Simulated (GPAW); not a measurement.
# PrHg (Pm-3m) in GPAW: convergence with density grid spacing (A)

Aim: find how far density grid spacing (A) must go before the results for PrHg settle, at PBE. This setting moves, with any that are tied to it; all else stays.

Everything below comes from runs of GPAW 26.7.0. Logs are shortened: lines on timing, memory, paths and dates and some standing lists are left out, and cuts for length are marked. The log counts tension as positive stress, the text compression.

### Step 1. Starting point

Symmetry: Pm-3m, No. 221, cubic system. The conventional cell has a = 3.799 Å, b = 3.799 Å, c = 3.799 Å, α = 90.00°, β = 90.00°, γ = 90.00°. Hg (site symmetry m-3m) has 8 Pr at 3.29 Å as nearest neighbours. Around Pr (site symmetry m-3m) lie 8 Hg at 3.29 Å.

### Step 2. With density grid spacing (A) 0.24

Contents of run.py:

```python
from ase.dft.bandgap import bandgap
from ase.io import read, write
from ase.units import GPa
from gpaw import GPAW, PW

atoms = read('POSCAR')
atoms.set_initial_magnetic_moments([0.0, 2.0])

calc = GPAW(mode=PW(800),
            h=0.24,
            xc='PBE',
            kpts={'size': (5, 5, 5), 'gamma': True},
            occupations={'name': 'fermi-dirac', 'width': 0.05},
            nbands=26,
            convergence={'density': 1e-05, 'energy': 1e-05},
            maxiter=100,
            txt='gpaw.txt')
atoms.calc = calc
energy = atoms.get_potential_energy()
forces = atoms.get_forces()
stress = atoms.get_stress()
calc.write('gs.gpw')
write('result.traj', atoms)
print(f'Energy: {energy:.6f} eV')
print('Forces (eV/A):')
print(forces.round(4))
print('Stress (GPa):', (stress / GPa).round(3))
print('Moments:', calc.get_magnetic_moments().round(3))
print('Fermi level:', round(calc.get_fermi_level(), 4), 'eV')
print(f'Gap: {bandgap(calc)[0]:.4f} eV, direct: {bandgap(calc, direct=True)[0]:.4f} eV')
```

Contents of POSCAR:

```
PrHg
1.0
    3.7990000000      0.0000000000      0.0000000000
    0.0000000000      3.7990000000      0.0000000000
    0.0000000000      0.0000000000      3.7990000000
Hg Pr
1 1
Direct
    0.0000000000      0.0000000000      0.0000000000
    0.5000000000      0.5000000000      0.5000000000
```

Potentials or basis: GPAW PAW data sets (gpaw-data 1.2.1), pw.

Command:

```bash
OMP_NUM_THREADS=1 python run.py
```

Run time: 2.5 s. Hardware: 1 thread of Arm Neoverse V1, shared host; peak memory 0.15 GiB.

The input was rejected before any iteration.

### Step 3. With density grid spacing (A) 0.2

run.py: that of step 2 with these lines changed.

```diff
@@ -9,3 +9,3 @@
 calc = GPAW(mode=PW(800),
-            h=0.24,
+            h=0.2,
             xc='PBE',
```

POSCAR is that of step 2.

Potentials or basis: GPAW PAW data sets (gpaw-data 1.2.1), pw.

Command:

```bash
OMP_NUM_THREADS=1 python run.py
```

gpaw.txt:

```text
__  _  _
 | _ |_)|_||  |
 |__||  | ||/\| - 26.7.0

Input parameters:
  mode=PW(ecut=800.0),
  convergence={'density': 1e-05, 'energy': 1e-05},
  h=0.2,
  kpts=MonkhorstPack(size=(5, 5, 5), gamma=True),
  maxiter=100,
  nbands=26,
  occupations=Occupations(name='fermi-dirac', width=0.05),
  xc=XC(name='PBE')

Diagonalizing LCAO Hamiltonian
Converting LCAO to pw mode
   .--------.
  /|        |
 * |        |
 | |   Pr   |
 | |        |
 | .--------.
 |/        /
 Hg-------*

Atoms  # Å, Bohr magnetons
|   | symbol |        x |        y |        z |    initial magnetic moments |
|---|--------|----------|----------|----------|-----------------------------|
| 0 |     Hg | 0.000000 | 0.000000 | 0.000000 | ( 0.0000,  0.0000,  0.0000) |
| 1 |     Pr | 1.899500 | 1.899500 | 1.899500 | ( 0.0000,  0.0000,  2.0000) |

Unit cell  # Å
| periodic |        x |        y |        z |  lengths |    angles |
|----------|----------|----------|----------|----------|-----------|
|      yes | 3.799000 | 0.000000 | 0.000000 | 3.799000 | 90.000000 |
|      yes | 0.000000 | 3.799000 | 0.000000 | 3.799000 | 90.000000 |
|      yes | 0.000000 | 0.000000 | 3.799000 | 3.799000 | 90.000000 |

Number of symmetries: 48
Symmetry operations  # r_c * U_cc + t_c -> r_c
|    | kind |            matrix            |
|----|------|------------------------------|
|  0 |  E   |  1, 0, 0,  0, 1, 0,  0, 0, 1 |
|  1 |  σ   |  1, 0, 0,  0, 1, 0,  0, 0,-1 |
|  2 |  σ   |  1, 0, 0,  0, 0, 1,  0, 1, 0 |
|  3 |  C4  |  1, 0, 0,  0, 0, 1,  0,-1, 0 |
|  4 |  C4  |  1, 0, 0,  0, 0,-1,  0, 1, 0 |
|  5 |  σ   |  1, 0, 0,  0, 0,-1,  0,-1, 0 |
|  6 |  σ   |  1, 0, 0,  0,-1, 0,  0, 0, 1 |
|  7 |  C2  |  1, 0, 0,  0,-1, 0,  0, 0,-1 |
|  8 |  σ   |  0, 1, 0,  1, 0, 0,  0, 0, 1 |
|  9 |  C2  |  0, 1, 0,  1, 0, 0,  0, 0,-1 |
| 10 |  C3  |  0, 1, 0,  0, 0, 1,  1, 0, 0 |
| 11 |  S6  |  0, 1, 0,  0, 0, 1, -1, 0, 0 |
| 12 |  S6  |  0, 1, 0,  0, 0,-1,  1, 0, 0 |
| 13 |  C3  |  0, 1, 0,  0, 0,-1, -1, 0, 0 |
| 14 |  C4  |  0, 1, 0, -1, 0, 0,  0, 0, 1 |
| 15 |  S4  |  0, 1, 0, -1, 0, 0,  0, 0,-1 |
| 16 |  C3  |  0, 0, 1,  1, 0, 0,  0, 1, 0 |
| 17 |  S6  |  0, 0, 1,  1, 0, 0,  0,-1, 0 |
| 18 |  σ   |  0, 0, 1,  0, 1, 0,  1, 0, 0 |
| 19 |  C4  |  0, 0, 1,  0, 1, 0, -1, 0, 0 |
| 20 |  C2  |  0, 0, 1,  0,-1, 0,  1, 0, 0 |
| 21 |  S4  |  0, 0, 1,  0,-1, 0, -1, 0, 0 |
| 22 |  S6  |  0, 0, 1, -1, 0, 0,  0, 1, 0 |
| 23 |  C3  |  0, 0, 1, -1, 0, 0,  0,-1, 0 |
| 24 |  S6  |  0, 0,-1,  1, 0, 0,  0, 1, 0 |
| 25 |  C3  |  0, 0,-1,  1, 0, 0,  0,-1, 0 |
| 26 |  C4  |  0, 0,-1,  0, 1, 0,  1, 0, 0 |
| 27 |  σ   |  0, 0,-1,  0, 1, 0, -1, 0, 0 |
| 28 |  S4  |  0, 0,-1,  0,-1, 0,  1, 0, 0 |
| 29 |  C2  |  0, 0,-1,  0,-1, 0, -1, 0, 0 |
| 30 |  C3  |  0, 0,-1, -1, 0, 0,  0, 1, 0 |
| 31 |  S6  |  0, 0,-1, -1, 0, 0,  0,-1, 0 |
| 32 |  C4  |  0,-1, 0,  1, 0, 0,  0, 0, 1 |
| 33 |  S4  |  0,-1, 0,  1, 0, 0,  0, 0,-1 |
| 34 |  S6  |  0,-1, 0,  0, 0, 1,  1, 0, 0 |
| 35 |  C3  |  0,-1, 0,  0, 0, 1, -1, 0, 0 |
| 36 |  C3  |  0,-1, 0,  0, 0,-1,  1, 0, 0 |
| 37 |  S6  |  0,-1, 0,  0, 0,-1, -1, 0, 0 |
| 38 |  σ   |  0,-1, 0, -1, 0, 0,  0, 0, 1 |
| 39 |  C2  |  0,-1, 0, -1, 0, 0,  0, 0,-1 |
| 40 |  σ   | -1, 0, 0,  0, 1, 0,  0, 0, 1 |
| 41 |  C2  | -1, 0, 0,  0, 1, 0,  0, 0,-1 |
[... 98 lines left out ...]
    |   4f |  3.000 |      -1.247 |    1.164 |
    |    d |        |      25.188 |    1.164 |
    |    f |        |      25.964 |    1.164 |

    Using partial waves for Pr as LCAO basis

Reference energy: -784515.325917  # eV

eigensolver:
  PPCG
  Converge bands: occupied
  niter=2

density mixing:
  MSR1-Mixer
  Pratt-step length: 0.05
  Maximum mixing coefficient: 0.75
  Old densities: 10
  SVD Regularization: 0.005
  Good broyden scale: 1.0
  Trust region scale: 1.0
  Backstep threshold: 4.0
  History deletion threshold: 6.0
  Fourier metric: weight=20.0, sigma=0.015

occupation numbers:
  Fermi-Dirac:
    width: 0.0500  # eV

poisson solver:
  ecut: 6400.0  # eV

xc functional:
  name: PBE with 2 nearest neighbor stencil

convergence criteria:
- Maximum integral of absolute [dens]ity change: 1e-05 electrons / valence electron
- Maximum [total energy] change in last 3 cyles: 1e-05 eV / valence electron
- Maximum integral of absolute [eigenst]ate change: 4e-08 eV^2 / valence electron
maximum number of iterations: 100

SCF iterations
|iter     | |      energy | eigst |  dens |  magmom |
|---------|-|-------------|-------|-------|---------|
|iter:   1| |  -15.448555 | -0.04 |       |  +2.0028|
|iter:   2| |  -11.286613 | -1.41 | -0.66 |  +1.9207|
|iter:   3| |  -68.977687 | +1.01 | -0.70 |  +1.0915|
|iter:   4| |  -24.619643 | -0.87 | -0.09 |  +1.1712|
|iter:   5| |   -8.477058 | -0.39 | -0.31 |  +1.6958|
|iter:   6| |   -7.017890 | -0.89 | -0.70 |  +2.1610|
|iter:   7| |   -6.758807 | -1.85 | -1.10 |  +2.1863|
|iter:   8| |   -6.747102 | -2.78 | -1.34 |  +2.3515|
|iter:   9| |   -6.811958 | -3.00 | -1.86 |  +2.4384|
|iter:  10| |   -6.790246 | -3.72 | -1.46 |  +2.4432|
|iter:  11| |   -6.759170 | -3.02 | -1.62 |  +2.4372|
|iter:  12| |   -6.769274 | -2.64 | -1.75 |  +2.6708|
|iter:  13| |   -6.769577 | -3.80 | -1.69 |  +2.7307|
|iter:  14| |   -6.769789 | -3.18 | -1.89 |  +2.7906|
|iter:  15| |   -6.767206 | -4.10 | -1.99 |  +2.8228|
|iter:  16| |   -6.766736 | -4.83 | -2.38 |  +2.8424|
|iter:  17| |   -6.766680 | -5.74 | -2.92 |  +2.8498|
|iter:  18| |   -6.766663c| -6.44 | -3.63 |  +2.8530|
|iter:  19| |   -6.766654c| -7.05 | -3.91 |  +2.8545|
|iter:  20| |   -6.766648c| -7.51c| -4.33 |  +2.8553|
|iter:  21| |   -6.766648c| -8.40c| -5.35c|  +2.8553|

Converged in 21 steps
Energy contributions relative to reference atoms: (reference = -784515.325917)

Energy contributions:
  Kinetic:         -31.063150
  Coulomb:          27.162880
  Zero:             -0.042686
  External:          0.000000
  Xc:               -2.752559
  Entropy:          -0.142265
  Spinorbit:         0.000000
  ----------------------------
  Free energy:      -6.837780
  Extrapolated:     -6.766648

dipole moment: (-13.379894, -13.379894, -13.379894)  # |e|*Ang

Total magnetic moment: (0.000000, 0.000000, 2.855289)

Local magnetic moments
|        x |        y |        z |
|----------|----------|----------|
| 0.000000 | 0.000000 | 0.032224 |  # Hg   0
| 0.000000 | 0.000000 | 2.223910 |  # Pr   1

Fermi level: 9.619
Eigenvalues  # (at kpt = [0.000, 0.000, 0.000])
| band index |      eig [eV] | occ [0-1] |      eig [eV] | occ [0-1] |
|------------|---------------|-----------|---------------|-----------|
|          0 |       -54.360 |     1.000 |       -54.343 |     1.000 |
|        ... |               |           |               |           |
|          9 |         2.287 |     1.000 |         2.305 |     1.000 |
|         10 |         2.287 |     1.000 |         2.305 |     1.000 |
|         11 |         2.287 |     1.000 |         2.305 |     1.000 |
|         12 |         2.332 |     1.000 |         2.602 |     1.000 |
|         13 |         9.512 |     0.894 |        10.385 |     0.000 |
|         14 |         9.512 |     0.894 |        10.385 |     0.000 |
[... 9 lines left out ...]
|         24 |        13.946 |     0.000 |        14.520 |     0.000 |
|         25 |        14.635 |     0.000 |        15.025 |     0.000 |

No gap
No difference between direct/indirect transitions

Forces  # eV/Ang
|        x |        y |        z |
|----------|----------|----------|
|  0.00000 |  0.00000 |  0.00000 |  # Hg   0
| -0.00000 | -0.00000 | -0.00000 |  # Pr   1

Stress tensor  # eV/Ang^3
|         x |         y |         z |
|-----------|-----------|-----------|
| -0.014112 | -0.000000 |  0.000000 |
| -0.000000 | -0.014112 |  0.000000 |
|  0.000000 |  0.000000 | -0.014112 |

# Writing to gs.gpw (mode='')
```

Wall time 41 s (1 thread of Arm Neoverse V1, shared host); peak memory 0.19 GiB.

Results:

| Item | Value |
| --- | --- |
| Free energy | -6.8378 eV |
| Pressure | 2.3 GPa |
| Band gap on the k mesh | none (metal or under the smearing width) |
| Net moment | 2.86 μB per cell |
| Site moments | Hg +0.03; Pr +2.22 μB |

### Step 4. With density grid spacing (A) 0.17

run.py: that of step 3 with these lines changed.

```diff
@@ -9,3 +9,3 @@
 calc = GPAW(mode=PW(800),
-            h=0.2,
+            h=0.17,
             xc='PBE',
```

POSCAR is that of step 3.

Command:

```bash
OMP_NUM_THREADS=1 python run.py
```

Wall time 55 s (1 thread of Arm Neoverse V1, shared host); peak memory 0.21 GiB.

Results:

```
Free energy            : -6.8375 eV
Pressure               : 2.3 GPa
Band gap on the k mesh : none (metal or under the smearing width)
Net moment             : 2.86 μB per cell
Site moments           : Hg +0.03; Pr +2.22 μB
```

### Step 5. With density grid spacing (A) 0.15

run.py: that of step 4 with these lines changed.

```diff
@@ -9,3 +9,3 @@
 calc = GPAW(mode=PW(800),
-            h=0.17,
+            h=0.15,
             xc='PBE',
```

POSCAR is that of step 4.

Command:

```bash
OMP_NUM_THREADS=1 python run.py
```

Wall time 68 s (1 thread of Arm Neoverse V1, shared host); peak memory 0.23 GiB.

The run converged. Its results:

| Quantity | Value |
| --- | --- |
| Free energy | -6.8373 eV |
| Pressure | 2.3 GPa |
| Band gap on the k mesh | none (metal or under the smearing width) |
| Net moment | 2.86 μB per cell |
| Site moments | Hg +0.03; Pr +2.22 μB |

### Step 6. With density grid spacing (A) 0.13

run.py: that of step 5 with these lines changed.

```diff
@@ -9,3 +9,3 @@
 calc = GPAW(mode=PW(800),
-            h=0.15,
+            h=0.13,
             xc='PBE',
```

POSCAR is that of step 5.

Potentials or basis: GPAW PAW data sets (gpaw-data 1.2.1), pw.

Command:

```bash
OMP_NUM_THREADS=1 python run.py
```

It took 83 s on 1 thread of Arm Neoverse V1, shared host; peak memory 0.25 GiB.

It converged, with:

```yaml
Free_energy: -6.8372 eV
Pressure: 2.3 GPa
Band_gap_on_the_k_mesh: none (metal or under the smearing width)
Net_moment: 2.86 μB per cell
Site_moments: Hg +0.03; Pr +2.22 μB
```

### Step 7. With density grid spacing (A) 0.11

run.py: that of step 6 with these lines changed.

```diff
@@ -9,3 +9,3 @@
 calc = GPAW(mode=PW(800),
-            h=0.13,
+            h=0.11,
             xc='PBE',
```

POSCAR is that of step 6.

Command:

```bash
OMP_NUM_THREADS=1 python run.py
```

Run time: 2 min. Hardware: 1 thread of Arm Neoverse V1, shared host; peak memory 0.3 GiB.

Results (log left out):

| Item | Value |
| --- | --- |
| Free energy | -6.8371 eV |
| Pressure | 2.3 GPa |
| Band gap on the k mesh | none (metal or under the smearing width) |
| Net moment | 2.86 μB per cell |
| Site moments | Hg +0.03; Pr +2.22 μB |

### Step 8. With density grid spacing (A) 0.09

run.py: that of step 7 with these lines changed.

```diff
@@ -9,3 +9,3 @@
 calc = GPAW(mode=PW(800),
-            h=0.11,
+            h=0.09,
             xc='PBE',
```

POSCAR is that of step 7.

Command:

```bash
OMP_NUM_THREADS=1 python run.py
```

Run time: 3.7 min. Hardware: 1 thread of Arm Neoverse V1, shared host; peak memory 0.45 GiB.

The run converged. Its results:

| Item | Value |
| --- | --- |
| Free energy | -6.8370 eV |
| Pressure | 2.3 GPa |
| Band gap on the k mesh | none (metal or under the smearing width) |
| Net moment | 2.86 μB per cell |
| Site moments | Hg +0.03; Pr +2.22 μB |

### Step 9. Summary

```
density grid spacing (A)  energy less the tightest run, at zero smearing (meV/atom)  SCF cycles  CPU time (s)  peak memory (GiB)
                    0.24                                                    refused           -             -                  -
                     0.2                                                      -0.38          21            41               0.19
                    0.17                                                      -0.22          21            55               0.21
                    0.15                                                      -0.13          21            68               0.23
                    0.13                                                      -0.08          21            83               0.25
                    0.11                                                      -0.04          21           120                0.3
                    0.09                                                       0.00          21           220               0.45
```

Against the tightest run, the energy stays within 1 meV/atom from 0.2 on. The tightest run that finished is the yardstick and may itself not be fully converged.

Caveats: one-centre terms of the f shell are cut off; the magnetic or orbital state may not be the lowest; without U or exact exchange the f levels are misplaced, which can close gaps and shift moments and volumes.
